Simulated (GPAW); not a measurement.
YAs: single point with PBEsol+D4

The system is YAs.

```xyz
2
Lattice="0.0000 2.9050 2.9050 2.9050 0.0000 2.9050 2.9050 2.9050 0.0000" Properties=species:S:1:pos:R:3 pbc="T T T"
Y     2.9050    2.9050    2.9050
As    0.0000    0.0000    0.0000
```

```yaml
Program: GPAW 26.7.0
Task: single point
Functional: PBEsol
Dispersion: D4
Potentials_or_basis: PAW data sets generated in the run's folder for this functional
Cutoff: 600 eV
Basis: pw
k_mesh: 8 × 8 × 8
Occupations: gaussian, width 0.05 eV
Spin: no spin polarisation
Maxiter: 150
```

* Pressure: -3.9 GPa
* Band gap on the k mesh: none (metal or under the smearing width)
* Dispersion energy per atom: -0.205 eV

Levels at points of the mesh, in eV from the Fermi level:
| k point | band 4 | band 5 | band 6 | band 7 | band 8 | band 9 | band 10 | band 11 | band 12 | band 13 |
| --- | --- | --- | --- | --- | --- | --- | --- | --- | --- | --- |
| (0.00, 0.00, 0.00) | -22.17 | -10.82 | 0.62 | 0.62 | 0.62 | 1.50 | 1.50 | 1.50 | 2.28 | 2.28 |
| (0.50, 0.50, 0.00) | -22.24 | -9.86 | -2.67 | -0.60 | -0.60 | -0.35 | 3.30 | 4.26 | 4.57 | 4.57 |
| (0.50, 0.50, 0.50) | -22.19 | -9.39 | -4.21 | -1.86 | -1.86 | 3.78 | 3.82 | 3.82 | 4.15 | 7.39 |

Run time: 22 s on 1 thread of Arm Neoverse V1, with other jobs on the host, peak memory 0.17 GiB.

Caveat: pairwise dispersion overbinds metals, which lowers pressure and volume.
